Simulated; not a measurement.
# Band edges of SiC (F-43m)

```
CELL_PARAMETERS angstrom
0.00000 2.16449 2.16449
2.16449 0.00000 2.16449
2.16449 2.16449 0.00000
ATOMIC_POSITIONS crystal
Si 0.00000 0.00000 0.00000
C 0.75000 0.75000 0.75000
```

Level of theory, where no other is named: LDA, all-electron LAPW, scalar-relativistic. k mesh 8×8×8, fixed occupations, basis error target 1 meV/atom. The cell was relaxed by PAW under this functional.

Extrema are searched on a 16×16×16 mesh and refined by Newton steps; masses come from band slopes 0.005 Å⁻¹ away, 1/m* = (1/ħ²) d²E/dk², negative for holes (the finite step makes the lightest masses up to about 3 % heavy). k is in units of the reciprocal vectors.

Question: Where are the band edges, and is the gap direct?

Answer: The valence maximum lies at Gamma (0.000, 0.000, 0.000) and the conduction minimum at X (0.000, -0.500, -0.500), so the Kohn-Sham gap of 1.299 eV is indirect; the least direct gap on the mesh is 4.532 eV.

Question: What are the electron masses at the edge?

Answer: The principal masses are 0.226, 0.226, 0.676 mₑ. One valley has a density-of-states mass (m₁m₂m₃)^(1/3) = 0.325; 3 valleys give N^(2/3) times that, 0.676; the direction-averaged conductivity mass 3/Σ(1/mᵢ) is 0.29 mₑ.

Question: Several bands lie at or near the hole edge, or its surface isn't an ellipsoid. What are the masses by direction?

Answer: 

```csv
direction,branch from the edge,its level at the point (eV from the edge),m*/mₑ
100,1,0.000,-0.591
100,2,0.000,-0.591
100,3,0.000,-0.39
110,1,0.000,-16.3
110,2,0.000,-0.591
110,3,0.000,-0.238
111,1,0.000,-1.65
111,2,0.000,-1.65
111,3,0.000,-0.211
11-2,1,0.000,-2.24
11-2,2,0.000,-0.871
11-2,3,0.000,-0.23
```

Question: Along the Cartesian direction 011 the conduction slope is 0.1689 eV·Å one step out. What is it four steps out, and what does that say?

Answer: 0.6716 eV·Å, 3.976 times the first; a parabola would give 4, so the band is nearly parabolic here.

Question: What electronic dielectric constant and refractive index follow from the same bands (independent particles)?

Answer: ε∞ = (7.23, 7.23, 7.23), so n ≈ √ε∞ = 2.69 (mean over directions) well under the gap and the normal reflectivity is ((n − 1)/(n + 1))² = 0.210. With the conductivity mass, a hydrogenic donor screened by ε∞ alone would bind by 13.6 eV × m*/ε∞² = 75 meV; static screening by the ions makes it shallower. Local fields, left out here, lower ε∞ by several per cent.

Question: What gap does PAW give in the same cell?

Answer: 1.300 eV, 1 meV from the LAPW value.

Question: Cells strained by ±0.5 % (all lengths, zz alone, equal engineering shears γ in yz, zx, xy; ions relaxed) give deformation potentials. How do the edge levels move, in eV per unit strain against the centre of the top valence set?

Answer: 

```tsv
point	k	side	bands	level (eV)	d/dlnV	d/dε_zz	d/dγ	split/ε_zz	split/γ
Gamma	0.00 0.00 0.00	valence	3	0.000	0.00	0.00	0.00*	6.81	15.16
Gamma	0.00 0.00 0.00	conduction	1	6.512	-11.82	-11.82	-0.57*	–	–
X	0.00 -0.50 -0.50	valence	2	-3.233	1.95	-1.68	0.00*	1.59	18.08
X	0.00 -0.50 -0.50	conduction	1	1.299	0.86	-2.26	0.00*	–	–
X	-0.50 -0.50 0.00	valence	2	-3.233	1.95	9.21	0.00*	0.00	18.08
X	-0.50 -0.50 0.00	conduction	1	1.299	0.86	7.08	0.00*	–	–
L	0.00 0.50 0.00	valence	2	-1.061	0.22	0.22	-3.32	12.26	6.99
L	0.00 0.50 0.00	conduction	1	5.564	-9.14	-9.14	-7.19	–	–
L	0.50 0.50 0.50	valence	2	-1.061	0.22	0.22	9.97	12.26	0.00
L	0.50 0.50 0.50	conduction	1	5.564	-9.14	-9.14	21.55	–	–
```

For the triplet at Γ the single level moves against the pair by 3bε_zz and by 3√3 d (γ/2), so b = -2.27 eV and d = -5.83 eV.

Sets with another level within 0.15 eV are left out, since it mixes in under strain; the reference set stays in any case. Entries marked * vanish by symmetry to first order; what they show is the residue of the finite step. These cells use a basis error target of 0.5 meV/atom.

Limits of these numbers: semilocal gaps are low, and what follows the gap (onsets, screening, light masses) shifts with it; without spin-orbit coupling, bands that meet at the valence top are not the light and heavy holes of experiment; the frozen-core PAW files of the compared runs were fitted under PBE, their cores solved anew for this functional.

Cost: 12 timed runs behind this (inputs of 2 atoms) took 1.1 to 31 s of wall time each (median 12 s), on one thread of Arm Neoverse V2. Among them: LDA band structure, 27 s. Launch command: `dft run input.yaml --threads 1 --pin off --max-ram 3072MiB --backend cpu --events-out ev --progress --plain --runs-dir out`. The hosts were shared, and the program was a development build.
